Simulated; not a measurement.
## Zn₁₅PS₁₄: course of a relaxation

All numbers below come from DFT PBE, scalar-relativistic, plane waves, PAW. Settings: 420 eV cutoff, 2×2×2 k-mesh, Gaussian smearing of 0.01 eV, no spin polarisation.

What was changed: P on a S site (Wyckoff letter a), charge +1, atoms relaxed at the host's cell.

In a supercell of 30 atoms the defect feels its periodic images, and the cell reads as a metal on the mesh, so a level in the gap can't be told from a carrier in the bands.

Spin polarisation was left out.

Command:

```bash
dft run input.yaml --threads 4 --pin off --max-ram 10240MiB --backend cpu --events-out ev --progress --plain --runs-dir out
```

Input:

```yaml
crystal:
  lattice:
    - [5.7693065645, -3.3309106981, 0.0]
    - [1.9231021882, -1.110303566, -9.4492875731]
    - [7.6924087527, 6.6618213961, 0.0]
  atoms:
    - { symbol: Zn, position: [0.9973102719, -0.0039696828, 1.0011669701] }
    - { symbol: Zn, position: [0.4003345488, -3.18713e-05, 0.1991318423] }
    - { symbol: Zn, position: [0.7981323032, 8.23566e-05, 0.3995402105] }
    - { symbol: Zn, position: [0.1974743324, 0.0001172983, 0.6008889438] }
    - { symbol: Zn, position: [0.599189951, -3.23771e-05, 0.8012818707] }
    - { symbol: Zn, position: [0.2209726105, 0.3347865935, 1.0001995774] }
    - { symbol: Zn, position: [0.6206243283, 0.3335056644, 0.2005464907] }
    - { symbol: Zn, position: [0.0211095437, 0.3322188232, 0.4002842853] }
    - { symbol: Zn, position: [0.4211105968, 0.3322766085, 0.6000900411] }
    - { symbol: Zn, position: [0.821069528, 0.3336064905, 0.7997903363] }
    - { symbol: Zn, position: [0.4365791954, 0.6703489052, 1.0014168409] }
    - { symbol: Zn, position: [0.8466811108, 0.6648530811, 0.1981403489] }
    - { symbol: Zn, position: [0.2433478882, 0.6667598574, 0.3986902725] }
    - { symbol: Zn, position: [0.6417585575, 0.6667134297, 0.6016012203] }
    - { symbol: Zn, position: [0.0517040924, 0.6652995474, 0.803242103] }
    - { symbol: P, position: [0.079546858, 0.751460923, 0.9989959289] }
    - { symbol: S, position: [0.4839452849, 0.7495641112, 0.1999018481] }
    - { symbol: S, position: [0.8803958222, 0.7498128801, 0.401939194] }
    - { symbol: S, position: [0.2819879852, 0.7498322672, 0.5984597534] }
    - { symbol: S, position: [0.6832036689, 0.7495912003, 0.8005941012] }
    - { symbol: S, position: [0.5286346248, 0.4160003817, 1.0002064333] }
    - { symbol: S, position: [0.9260899891, 0.4153214194, 0.201384218] }
    - { symbol: S, position: [0.3257705679, 0.4167603212, 0.4004383391] }
    - { symbol: S, position: [0.7260392607, 0.4167627503, 0.5999136979] }
    - { symbol: S, position: [0.1272166933, 0.4155384445, 0.7990958468] }
    - { symbol: S, position: [0.3043789883, 0.085779792, 1.0002286731] }
    - { symbol: S, position: [0.7034598042, 0.0852360417, 0.2004249767] }
    - { symbol: S, position: [0.1045227348, 0.082839319, 0.3999754748] }
    - { symbol: S, position: [0.5042340866, 0.0828889887, 0.6004317322] }
    - { symbol: S, position: [0.9035955552, 0.0853550771, 0.7999512763] }
  host:
    lattice:
      - [1.9231021882, 1.110303566, 9.4492875731]
      - [-1.9231021882, 1.110303566, 9.4492875731]
      - [0.0, -2.220607132, 9.4492875731]
    atoms:
      - { symbol: Zn, position: [0.9999659065, 0.9999659065, 0.9999659065] }
      - { symbol: Zn, position: [0.2222538452, 0.2222538452, 0.2222538452] }
      - { symbol: Zn, position: [0.4445320863, 0.4445320863, 0.4445320863] }
      - { symbol: S, position: [0.0832951075, 0.0832951075, 0.0832951075] }
      - { symbol: S, position: [0.5278530984, 0.5278530984, 0.5278530984] }
      - { symbol: S, position: [0.3054259561, 0.3054259561, 0.3054259561] }
total_charge: 1
basis:
  ecutwfc: 420
  xc_grid: 2
kpoints:
  mp_grid: { grid: [2, 2, 2], shift: [0.0, 0.0, 0.0] }
hamiltonian:
  xc: pbe
scf:
  occupations: { method: gaussian, width: 0.01 }
output:
  forces: true
  stress: false
  eigenvalues: true
  charged_corrections:
    defect_position: [0.08329511, 0.75011468, 1.0]
    epsilon: [[9.1423, 0.0, 0.0], [0.0, 9.1423, 0.0], [0.0, 0.0, 9.5498]]
  write_density: true
  write_potential: true
  elf: true
  volumetric_format: npy
relax:
  adjacent_minimum: "off"
  f_tol: 0.025
  max_steps: 45
```

F is the free energy.

Steps:

```tsv
step	F − F(1) (eV)	largest force component (eV/Å)
1	0.0000	0.301
2	-0.0298	0.189
3	-0.0461	0.027
4	-0.0466	0.015
```

Relaxed structure:

```
CELL_PARAMETERS angstrom
5.76931 -3.33091 0.00000
1.92310 -1.11030 -9.44929
7.69241 6.66182 0.00000
ATOMIC_POSITIONS crystal
Zn 0.99902 0.00014 0.00028
Zn 0.39904 0.00190 0.20017
Zn 0.79818 0.00151 0.40003
Zn 0.19790 0.00151 0.60055
Zn 0.59902 0.00179 0.80036
Zn 0.21707 0.33311 0.00020
Zn 0.61811 0.33411 0.20117
Zn 0.02115 0.33215 0.40068
Zn 0.42161 0.33212 0.59984
Zn 0.81890 0.33418 0.79931
Zn 0.44485 0.66385 0.00028
Zn 0.85090 0.66445 0.20011
Zn 0.24380 0.66531 0.39976
Zn 0.64340 0.66545 0.60079
Zn 0.05109 0.66446 0.80040
P 0.07883 0.75212 0.00036
S 0.48415 0.75023 0.19796
S 0.88166 0.75077 0.40122
S 0.28274 0.75073 0.59921
S 0.68191 0.75021 0.80263
S 0.52450 0.41508 0.00029
S 0.92489 0.41530 0.20110
S 0.32532 0.41670 0.40064
S 0.72565 0.41677 0.59985
S 0.12571 0.41529 0.79936
S 0.30424 0.08398 0.00026
S 0.70396 0.08504 0.19998
S 0.10474 0.08295 0.40005
S 0.50447 0.08294 0.60050
S 0.90362 0.08511 0.80059
```

The run converged. It took 86 s on 4 threads of Arm Neoverse V1, with other jobs on the host, peak memory 2.5 GiB.